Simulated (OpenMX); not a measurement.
The system is HfS2.

```
CELL_PARAMETERS angstrom
3.63966 0.00000 0.00000
-1.81983 3.15204 0.00000
0.00000 0.00000 6.05556
ATOMIC_POSITIONS crystal
Hf 0.00000 0.00000 0.00000
S 0.33333 0.66667 0.23605
S 0.66667 0.33333 0.76395
```

The cell is a database's computed one.

Base run:

- Program: OpenMX 3.8.5
- Functional: PBE
- Potentials or basis: OpenMX 2013 PBE set, Hf7.0-s3p2d2, S7.0-s2p2d1, grid cutoff 400 Ry
- k mesh: 9 × 9 × 5
- Occupations: fermi-dirac, width 0.05 eV
- Spin: no spin polarisation

Its results: band gap on the k mesh 1.10 eV, indirect (least direct gap 1.87 eV); pressure 3.2 GPa; largest force 0.547 eV/Å.

Problem. The run is repeated on the same cell with these changes: functional from PBE to LDA; potentials or basis from OpenMX 2013 PBE set, Hf7.0-s3p2d2, S7.0-s2p2d1, grid cutoff 400 Ry to OpenMX 2013 LDA set, Hf7.0-s3p2d2f1, S7.0-s2p2d1f1, grid cutoff 400 Ry. What comes out?

Solution. Band gap on the k mesh 1.06 eV, indirect (least direct gap 1.79 eV); pressure -3.7 GPa; largest force 0.098 eV/Å.

Caveats: spin-orbit coupling is left out, which moves the levels of the heavy elements; the basis of atomic orbitals isn't converged, which shifts pressures, moduli and gaps; this functional lacks dispersion, which binds the layers, so the pressure and a relaxed spacing across them are unreliable (some runs).

Wall times with 3 atoms in the input: PBE band structure, 1.7 min on one thread of Intel Xeon 6975P-C (Granite Rapids); LDA band structure, 4.6 min on one thread of AMD EPYC 7571. Launch command: `openmx HfS2.dat -nt 1 > HfS2.std`. This isn't a like-for-like benchmark. The hosts were shared, so the times are rough.
